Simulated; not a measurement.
The system is LuAl3.

```
Lu Al
1.0
     4.16854    0.00000    0.00000
     0.00000    4.16854    0.00000
     0.00000    0.00000    4.16854
Lu Al
1 3
Cartesian
  0.0000 0.0000 0.0000
  2.0843 0.0000 2.0843
  2.0843 2.0843 0.0000
  0.0000 2.0843 2.0843
```

The cell comes from a database or a generator and needn't be the stable form of this composition.

- Program: an electronic-structure code
- Task: single point
- Functional: PBEsol
- Potentials or basis: built-in PAW
- Cutoff: 420 eV (not typed: the program's choice for these potentials)
- k mesh: 7 × 7 × 7
- Occupations: fermi-dirac, width 0.05 eV
- Spin: no spin polarisation

On this cell: pressure -1.5 GPa; largest force zero by symmetry; band gap on the k mesh none (metal or under the smearing width).

The same run follows on a disturbed copy (atoms moved at random, drawn with an rms of 0.05 Å):

```
Lu Al
1.0
     4.16854    0.00000    0.00000
     0.00000    4.16854    0.00000
     0.00000    0.00000    4.16854
Lu Al
1 3
Cartesian
  -0.0338 0.0315 -0.0160
  2.0604 -0.0243 2.0877
  2.0921 2.1035 -0.0406
  -0.0186 2.1455 2.1023
```

Question: What does the disturbed cell give?

Answer: The energy (extrapolated to zero smearing) moves by +5.8 meV/atom; pressure -1.4 GPa; largest force 0.367 eV/Å; band gap on the k mesh none (metal or under the smearing width).

Forces in eV/Å, atoms in the order of the input:
```
Lu   0.259  0.038  0.236
Al  -0.036  0.230 -0.154
Al  -0.241  0.001  0.167
Al   0.018 -0.270 -0.248
```

Caveats: the PAW data sets come from PBE, with cores solved anew for the run's functional, which leaves a small shift of forces and pressure.

Of two timed runs behind this (PBEsol single point; inputs of 4 atoms), the shorter needed 2.8 s of wall time and the longer 25 s, on one thread of Intel Xeon at 2.3 GHz. Launch command: `dft run input.yaml --threads 1 --pin off --max-ram 3584MiB --backend cpu --events-out ev --progress --plain --runs-dir out`. The hosts were shared, so the times are rough. The program was a development build.
